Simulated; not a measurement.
# NbN: response to strain

NbN is deformed so: equal xx and yy strain of +2 %. What stress and forces result, by LAPW, PAW and all-electron datasets made for the crystal?

Computed with an electronic-structure code (DFT PBE, scalar-relativistic, unless a step's input says otherwise).

### Step 1. The system as given

The structure is cubic, space group Fm-3m (No. 225). The conventional cell has a = 4.389 Å, b = 4.389 Å, c = 4.389 Å, α = 90.00°, β = 90.00°, γ = 90.00°. Nb (site symmetry m-3m) is surrounded by 6 N at 2.19 Å. Around N (site symmetry m-3m) lie 6 Nb at 2.19 Å.

Structure file:

```cif
data_structure
_symmetry_space_group_name_H-M 'P 1'
_symmetry_Int_Tables_number 1
_cell_length_a 3.1035
_cell_length_b 3.1035
_cell_length_c 3.1035
_cell_angle_alpha 60.000
_cell_angle_beta 60.000
_cell_angle_gamma 60.000
_cell_volume 21.14
loop_
_atom_site_label
_atom_site_type_symbol
_atom_site_fract_x
_atom_site_fract_y
_atom_site_fract_z
_atom_site_occupancy
Nb1 Nb 0.50000 0.50000 0.50000 1
N1 N 0.00000 0.00000 0.00000 1
```

Atoms are numbered in the order of the input: Nb1, N2.

### Step 2. The deformed structure

Space group Fm-3m before, I4/mmm after.

### Step 3. LAPW, all electrons

input.yaml reads:

```yaml
crystal:
  lattice:
    - [0.0, 2.23839, 2.1945]
    - [2.23839, 0.0, 2.1945]
    - [2.23839, 2.23839, 0.0]
  atoms:
    - { symbol: Nb, position: [0.5, 0.5, 0.5] }
    - { symbol: "N", position: [0.0, 0.0, 0.0] }
kpoints:
  mp_grid: { grid: [13, 13, 13] }
  band_path:
    path:
      - [0.0, 0.0, 0.0]
      - [0.0, 0.5, 0.5]
      - [0.25, 0.75, 0.5]
      - [0.0, 0.5, 0.0]
      - [0.0, 0.0, 0.0]
      - [0.5, 0.5, 0.0]
      - [0.38005, 0.61995, 0.0]
      - [-0.38005, 0.38005, 0.0]
      - [0.0, 0.0, 0.0]
    npoints: 5
scf:
  occupations: { method: fermi_dirac, width: 0.08 }
hamiltonian:
  xc: pbe
  pseudopotentials: { kind: all_electron, lapw: { basis_error: 0.00025 } }
output:
  forces: true
  stress: true
  eigenvalues: true
```

Started as:

```bash
> dft run input.yaml --threads 1 --pin off --max-ram 3072MiB --backend cpu --events-out ev --progress --plain --runs-dir out
```

### Step 4. Frozen-core PAW

input.yaml reads:

```yaml
crystal:
  lattice:
    - [0.0, 2.23839, 2.1945]
    - [2.23839, 0.0, 2.1945]
    - [2.23839, 2.23839, 0.0]
  atoms:
    - { symbol: Nb, position: [0.5, 0.5, 0.5] }
    - { symbol: "N", position: [0.0, 0.0, 0.0] }
kpoints:
  mp_grid: { grid: [13, 13, 13] }
scf:
  occupations: { method: fermi_dirac, width: 0.08 }
hamiltonian:
  xc: pbe
  pseudopotentials: { kind: paw }
output:
  forces: true
  stress: true
  eigenvalues: true
  efg: { contact_densities: true }
  write_density: true
  write_potential: true
  elf: true
  volumetric_format: npy
```

### Step 5. All-electron PAW on datasets made for the crystal

input.yaml: that of step 4 with these lines changed.

```diff
@@ -14,3 +14,3 @@
   xc: pbe
-  pseudopotentials: { kind: paw }
+  pseudopotentials: { kind: all_electron, datasets: crystal }
 output:
@@ -20,5 +20 @@
   efg: { contact_densities: true }
-  write_density: true
-  write_potential: true
-  elf: true
-  volumetric_format: npy
```

(Steps that only read results are left out.)

Before running it: what results should come out? Wanted: pressure; largest shear or deviatoric stress.

As calculated:

| quantity | value |
| --- | --- |
| pressure | LAPW -4.93, PAW -4.88, crystal datasets -4.92 GPa |
| largest shear or deviatoric stress (LAPW) | 6.90 GPa |

The largest part of the stress beyond the pressure is 6.90 GPa in size, in the zz component; the atoms are carried along and not relaxed. No run of the undeformed cell stands beside it, so the pressure holds what the given cell had before the change. PAW: stress within 0.05 GPa of LAPW. Crystal datasets: stress within 0.01 GPa of LAPW.

Timing: 3 timed runs behind this (inputs of 2 atoms) needed 7 to 59 s of wall time each, on one thread of Arm Neoverse V1. The hosts were shared with other jobs. The program was a development build.
